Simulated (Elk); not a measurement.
## Sn: equation of state with RPBE

Sn:

```
Sn
1.0
    -2.02919    2.02919    1.66076
     2.02919   -2.02919    1.66076
     2.02919    2.02919   -1.66076
Sn
1
Direct
  0.00000 0.00000 0.00000
```

This isn't the form of Sn at room conditions, which is tetragonal (white tin).

| Item | Value |
| --- | --- |
| Program | Elk 11.2.3 (patched build) |
| Task | equation of state |
| Functional | RPBE |
| Potentials or basis | APW+lo converged |
| rgkmax | 10 |
| k mesh | 10 × 10 × 10 |
| Occupations | fermi-dirac, width 0.05 eV |
| Spin | no spin polarisation |

- Equilibrium volume: 28.72 Å³/atom
- Bulk modulus at fixed shape and positions: 41 GPa
- Pressure derivative of the bulk modulus: 5.3

Energy against volume, from the lowest point:
```
volume (Å³/atom)  energy (meV/atom)
          25.712              50.08
          26.259              31.92
          26.806              18.35
          27.353               8.79
          27.901               2.83
          28.448               0.00
          28.995               0.04
```

It took 3.1 min on 4 threads of Arm Neoverse N1 (shared host).

Caveat: the cell was scaled at fixed shape and fractional positions, which overstates the stiffness of a crystal with free parameters, most of all of layers and chains.
